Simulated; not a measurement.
input.yaml

```yaml
crystal:
  lattice:
    - [15.4, 0.0, 0.0]
    - [0.0, 15.1, 0.0]
    - [0.0, 0.0, 3.8487553787]
  atoms:
    - { symbol: Zn, position: [0.5, 0.4511188554, 0.5] }
    - { symbol: S, position: [0.5, 0.3610035896, 0.0] }
    - { symbol: Zn, position: [0.6249595902, 0.631349387, 0.0] }
    - { symbol: S, position: [0.3750404098, 0.5412341212, 0.5] }
    - { symbol: Zn, position: [0.3750404098, 0.631349387, 0.0] }
    - { symbol: S, position: [0.6249595902, 0.5412341212, 0.5] }
    - { symbol: H, position: [0.571575999, 0.3093861814, 0.0] }
    - { symbol: H, position: [0.428424001, 0.3093861814, 0.0] }
    - { symbol: H, position: [0.5427797395, 0.6906138186, 0.0] }
    - { symbol: H, position: [0.7071394409, 0.6906138186, 0.0] }
    - { symbol: H, position: [0.3034644108, 0.489616713, 0.5] }
    - { symbol: H, position: [0.4572202605, 0.6906138186, 0.0] }
    - { symbol: H, position: [0.2928605591, 0.6906138186, 0.0] }
    - { symbol: H, position: [0.6965355892, 0.489616713, 0.5] }
basis:
  ecutwfc: 420
kpoints:
  mp_grid: { grid: [1, 1, 9] }
hamiltonian:
  xc: pbe
scf:
  occupations: { method: gaussian, width: 0.05 }
output:
  forces: true
  stress: true
  eigenvalues: true
  populations: true
  write_density: true
  write_potential: true
  elf: true
  volumetric_format: npy
relax:
  adjacent_minimum: "off"
  f_tol: 0.02
  max_steps: 45
  cell: { fix: [a, b, alpha, beta, gamma], stress_tol: 0.03 }
```

Run as
```bash
dft run input.yaml --threads 4 --pin off --max-ram 11264MiB --backend cpu --events-out ev --progress --plain --runs-dir out
```

These are results of an electronic-structure code, DFT PBE, scalar-relativistic, plane waves, PAW, not measurements.

From the run's log, abridged (final results; tables in files aren't shown):

```
Step failed. What follows is not a result of the run: it is the report of the last solve that finished, which converged after 11 SCF iterations.
Free energy (F): -12789.427217 eV
Harris-Foulkes:  -12789.427217 eV  (|F-HF|=1.27e-11)
Internal energy: -12789.427217 eV  (E = F + TS)
E sigma→0 (E₀):  -12789.427217 eV
Fermi energy:    -3.168027 eV
--- Per-component energies (eV) ---
  E_band       = -597.235418
  E_kinetic    = 811.618808
  E_local      = -17443.924542  (includes V_loc(G=0)·N_el)
  E_nonlocal   = 1931.851367
  E_hartree    = 7900.592371
  E_xc         = -768.761844
  E_vxc        = -501.809609  (∫ρ·V_xc dr)
  E_paw        = -7280.076512  (= ΣΔE_a)
  E_vpaw       = -1196.145015  (= ΣTr[D̂ρ^β])
  E_aug_tail   = -0.011057  (compensation charges beyond the density's cutoff)
  E_ewald      = 2059.284193
  E_smearing   =  0.000000  (= −TS)
--- Forces (eV/Å), atoms counted from 1 ---
  atom   1  Zn     0.00000000     0.03385952     0.00000000
  atom   2  S      0.00000000     0.01463539     0.00000000
  atom   3  Zn     0.00310496    -0.01524489     0.00000000
  atom   4  S     -0.02992673     0.00554677     0.00000000
  atom   5  Zn    -0.00310496    -0.01524489     0.00000000
  atom   6  S      0.02992673     0.00554677     0.00000000
  atom   7  H      0.00416101    -0.00792640     0.00000000
  atom   8  H     -0.00416101    -0.00792640     0.00000000
  atom   9  H      0.00492786    -0.03680239     0.00000000
  atom  10  H     -0.00731925     0.03465408     0.00000000
  atom  11  H     -0.00912291    -0.00447410     0.00000000
  atom  12  H     -0.00492786    -0.03680239     0.00000000
  atom  13  H      0.00731925     0.03465408     0.00000000
  atom  14  H      0.00912291    -0.00447410     0.00000000
--- Stress (GPa, compression-positive) ---
        0.007340       0.000000       0.000000
        0.000000      -0.053056       0.000000
        0.000000       0.000000       0.005753
  P = ⅓ Tr σ = -0.0133 GPa (-0.133 kbar)
--- Band table (eV; the first three rows and the last of 5) ---
  k-point 0: bands = ["-18.9928", "-17.3663", "-17.1227", "-11.4422", "-11.4060", "-11.2375", "-11.1426", "-11.1277", "-11.1240", "-9.9787", "-9.9715", "-9.8813", "-9.3031", "-9.2861", "-9.2818", "-9.2683", "-9.2383", "-9.1824", "-9.1551", "-9.1550", "-9.1420", "-8.8420", "-7.7830", "-7.4321", "-7.1584", "-6.2310", "-5.7841", "-5.7060", "-5.5738", "-5.0498", "-5.0379", "-1.5253", "-0.9859", "-0.9500", "-0.2121", "-0.0481", "0.0163", "0.4233", "0.4329", "0.5307", "1.1544", "1.4575", "1.6240", "1.6333", "1.7874"]
  k-point 1: bands = ["-18.9903", "-17.3658", "-17.1204", "-11.4380", "-11.4047", "-11.2508", "-11.1335", "-11.1305", "-11.1178", "-9.9761", "-9.9712", "-9.8629", "-9.3213", "-9.2806", "-9.2726", "-9.2657", "-9.2358", "-9.1824", "-9.1626", "-9.1587", "-9.1286", "-8.8322", "-7.9356", "-7.4253", "-7.0233", "-6.4705", "-6.0635", "-5.5098", "-5.3252", "-5.0517", "-5.0403", "-1.4637", "-0.9500", "-0.9182", "-0.2259", "0.0227", "0.0618", "0.3927", "0.5836", "0.5860", "1.1813", "1.4541", "1.4873", "1.6772", "1.7753"]
  k-point 2: bands = ["-18.9841", "-17.3645", "-17.1146", "-11.4259", "-11.4015", "-11.2801", "-11.1304", "-11.1162", "-11.1091", "-9.9723", "-9.9706", "-9.8057", "-9.3481", "-9.2778", "-9.2593", "-9.2592", "-9.2315", "-9.1829", "-9.1689", "-9.1663", "-9.1107", "-8.8079", "-8.1926", "-7.4069", "-6.9363", "-6.7024", "-6.3991", "-5.2704", "-5.0994", "-5.0561", "-5.0196", "-1.3324", "-0.8634", "-0.8125", "-0.2170", "0.1527", "0.2267", "0.4464", "0.7776", "0.7834", "1.1934", "1.2333", "1.5223", "1.7366", "1.7974"]
  k-point 4: bands = ["-18.9723", "-17.3621", "-17.1035", "-11.3956", "-11.3842", "-11.3449", "-11.1247", "-11.0984", "-11.0931", "-9.9704", "-9.9694", "-9.6221", "-9.4178", "-9.2746", "-9.2554", "-9.2473", "-9.2468", "-9.1847", "-9.1733", "-9.1730", "-9.1068", "-8.7628", "-8.4865", "-7.3993", "-7.3619", "-6.8108", "-6.4413", "-5.1362", "-5.0868", "-5.0175", "-4.8113", "-1.1413", "-0.6934", "-0.5535", "-0.2118", "0.2340", "0.5414", "0.6671", "0.7477", "1.1880", "1.3912", "1.4792", "1.6676", "1.7221", "1.9473"]
End of that report.
Error: variable-cell relaxation did not converge after 45 `relax_step` rows, as none of its last 2 fresh-basis SCF(s) at a relaxed cell met both thresholds with a finite energy. The last misses `relax.cell.stress_tol`: largest allowed force component 1.61e-2 eV/Å (`relax.f_tol` 2.00e-2 eV/Å), stress off the target on the free part of the cell 4.03e-2 GPa (`relax.cell.stress_tol` 3.00e-2 GPa), F+E_penalty+E_count -12789.42116795 eV. The closest is row 42, whose structure comes with this error. Larger ratio of force or stress to its threshold at each such SCF whose figures are numbers: 4.487, 1.345. The dense FFT grid had 108×108×27 points at the cell where the steps before the first such SCF  ...
  cell:  # Å, volume = 1156.8902 Å³
    - [15.4, 7.95056671e-127, 1.88292842e-127]
    - [7.79568554e-127, 15.1, 1.17433775e-127]
    - [4.70579928e-128, 2.99320446e-128, 4.97501596]
  atoms:
    - { symbol: Zn, position: [0.50000000, 0.55082484, 0.5] }
    - { symbol: S, position: [0.50000000, 0.43398921, -5.12533272e-144] }
    - { symbol: Zn, position: [0.74506066, 0.60995012, -1.02506654e-143] }
    - { symbol: S, position: [0.35971326, 0.57423721, 0.5] }
    - { symbol: Zn, position: [0.25493933, 0.60995012, 0.0] }
    - { symbol: S, position: [0.64028673, 0.57423721, 0.5] }
    - { symbol: H, position: [0.56393670, 0.37235128, -5.12533272e-144] }
    - { symbol: H, position: [0.43606329, 0.37235128, -5.12533272e-144] }
    - { symbol: H, position: [0.72964386, 0.71025936, -1.02506654e-143] }
    - { symbol: H, position: [0.77513013, 0.51247155, -1.02506654e-143] }
    - { symbol: H, position: [0.33906646, 0.48719868, 0.5] }
    - { symbol: H, position: [0.27035613, 0.71025936, -5.12533272e-144] }
    - { symbol: H, position: [0.22486986, 0.51247155, 2.56266636e-144] }
    - { symbol: H, position: [0.66093353, 0.48719868, 0.5] }
```

No converged result was reached.

It took 7 min on 4 threads of Intel(R) Xeon(R) Platinum 8375C CPU @ 2.90GHz (Ice Lake), on a shared host, peak memory 1.7 GiB.